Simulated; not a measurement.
Input, command and steps of a relaxation.

```yaml
crystal:
  lattice:
    - [-1.636, 1.636, 5.75]
    - [1.636, -1.636, 5.75]
    - [1.636, 1.636, -5.75]
  atoms:
    - { symbol: Zr, position: [0.34, 0.34, 0.0] }
    - { symbol: Zr, position: [0.66, 0.66, 0.0] }
    - { symbol: Au, position: [0.0, 0.0, 0.0] }
basis:
  ecutwfc: 420
kpoints:
  mp_grid: { grid: [18, 18, 18] }
hamiltonian:
  xc: pbesol
scf:
  occupations: { method: gaussian, width: 0.1 }
output:
  forces: true
  stress: true
  eigenvalues: true
  write_density: true
  write_potential: true
  elf: true
  volumetric_format: npy
relax:
  adjacent_minimum: "off"
  f_tol: 0.01
  max_steps: 40
```

```bash
dft run input.yaml --threads 1 --pin off --max-ram 2560MiB --backend cpu --events-out ev --progress --plain --runs-dir out
```

Computed with DFT PBEsol, scalar-relativistic, plane waves, PAW.

Of 3 frames 3 are shown, positions in Å and forces in eV/Å; the SCF threshold varies from step to step. The mark taken_back stands on steps that the optimiser undid.

```xyz
3
Lattice="-1.6360 1.6360 5.7500 1.6360 -1.6360 5.7500 1.6360 1.6360 -5.7500" Properties=species:S:1:pos:R:3:forces:R:3 pbc="T T T" step=1 free_energy_over_end_meV_per_atom=0.03
Zr    0.0000    0.0000    3.9100    0.0000    0.0000    0.0343
Zr    0.0000    0.0000    7.5900    0.0000    0.0000   -0.0343
Au    0.0000    0.0000    0.0000    0.0000    0.0000    0.0000
3
Lattice="-1.6360 1.6360 5.7500 1.6360 -1.6360 5.7500 1.6360 1.6360 -5.7500" Properties=species:S:1:pos:R:3:forces:R:3 pbc="T T T" step=2 free_energy_over_end_meV_per_atom=0.18 taken_back
Zr    0.0000    0.0000    3.9182    0.0000    0.0000   -0.0888
Zr    0.0000    0.0000    7.5818    0.0000    0.0000    0.0888
Au    0.0000    0.0000    0.0000    0.0000    0.0000    0.0000
3
Lattice="-1.6360 1.6360 5.7500 1.6360 -1.6360 5.7500 1.6360 1.6360 -5.7500" Properties=species:S:1:pos:R:3:forces:R:3 pbc="T T T" step=3 free_energy_over_end_meV_per_atom=0.00
Zr    0.0000    0.0000    3.9123    0.0000    0.0000   -0.0003
Zr    0.0000    0.0000    7.5877    0.0000    0.0000    0.0003
Au    0.0000    0.0000    0.0000    0.0000    0.0000    0.0000
```

Time: 2.4 min on 1 thread of Arm Neoverse V1 (shared host), peak memory 0.81 GiB.

Spin–orbit coupling is left out, which can shift energies with elements as heavy as these.